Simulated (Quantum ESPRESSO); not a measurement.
Runs of Quantum ESPRESSO 7.5 on BW. The structure is orthorhombic, space group Cmcm (No. 63). The conventional cell has a = 3.162 Å, b = 8.482 Å, c = 3.095 Å, α = 90.00°, β = 90.00°, γ = 90.00°. Around W (site symmetry m2m) lie 7 B at 2.32 to 2.50 Å. B (site symmetry m2m) is surrounded by 2 B at 1.86 Å. The cell comes from a database or a generator and needn't be the stable form of this composition.

| task | level | potentials or basis | cell | form of the LDA correlation | gap on the mesh (eV) | pressure (GPa) | largest force (eV/Å) |
| --- | --- | --- | --- | --- | --- | --- | --- |
| band structure | PBEsol | GBRV 1.5 PBEsol | as given | - | none | -3.4 | 0.04 |
| single point | PBEsol | GBRV 1.5 PBEsol | as given | - | none | -3.4 | 0.04 |
| single point | PBEsol | GBRV 1.5 PBEsol | atoms moved at random, drawn with an rms of 0.05 Å | - | none | -1.6 | 1.28 |
| band structure | LDA | GBRV 1.5 LDA | as given | PZ81 | none | -9.1 | (a) |

Alike in all rows: no spin polarisation; k mesh 9 × 9 × 9; cutoff (eV) 762; smearing fermi-dirac 0.05 eV.

Question: Fill in the values left out.

Answer: (a) 0.02.

Caveats: spin-orbit coupling is left out, which moves the levels of the heavy elements (some runs).

A k mesh can miss the band edges, and the runs leave out spin-orbit coupling on W.

A gap of «none» marks a metal or a gap under the smearing width.

Wall-clock times with 4 atoms in the input: PBEsol band structure, 98 s; LDA band structure, 1.7 min; PBEsol single point (2 runs), 89 s to 3.1 min each. They ran on 2 MPI ranks of Intel Xeon Platinum 8375C (Ice Lake). Launch command of the longest: `OMP_NUM_THREADS=1 mpirun -n 2 pw.x -nk 2 -in pw.in > pw.out`. The times give a sense of scale, and aren't a controlled comparison. The hosts were shared with other jobs.
